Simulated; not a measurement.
## YP: electron density at the nuclei under pressure

```
Y P
1.0
     0.00000    2.83100    2.83100
     2.83100    0.00000    2.83100
     2.83100    2.83100    0.00000
Y P
1 1
Direct
  0.50000 0.50000 0.50000
  0.00000 0.00000 0.00000
```

Atom numbers follow the list: Y1, P2.

The cell is COD entry 1537922, as deposited and not checked against the literature; nothing was relaxed.

Method: DFT, PBE, all-electron PAW with datasets made for the crystal, scalar-relativistic.

The runs use a Γ-centred 10×10×10 k mesh, Fermi–Dirac smearing of 0.05 eV, cutoff 220 eV (chosen by the program for this cell), no spin polarisation.

The contact density is the mean electron density over the nuclear volume; its changes follow the s electrons' response to bonding and compression. Changes below are taken from the unscaled cell, where it is 443958 e/Å³ at Y1, 16031.9 e/Å³ at P2.

The datasets are made afresh for each cell, so very small changes are uncertain.

**Question.** Tabulate the changes with volume.

**Answer.** 
```json
{"V/V(cell)": "0.9405", "P (GPa)": "6.4", "Δρ(0) Y1 (e/Å³)": "0.30", "Δρ(0) P2 (e/Å³)": "-0.03"}
{"V/V(cell)": "1.0000", "P (GPa)": "0.4", "Δρ(0) Y1 (e/Å³)": "0.00", "Δρ(0) P2 (e/Å³)": "0.00"}
{"V/V(cell)": "1.0600", "P (GPa)": "-4.2", "Δρ(0) Y1 (e/Å³)": "-0.24", "Δρ(0) P2 (e/Å³)": "0.16"}
```

Run times: 3 timed runs behind this (inputs of 2 atoms) needed 4.2 to 8.4 s of wall time each, on one thread (processor not recorded). Launch command: `dft run input.yaml --threads 1 --pin off --max-ram 2048MiB --backend cpu --events-out ev --progress --plain --runs-dir out`. The program was a development build.
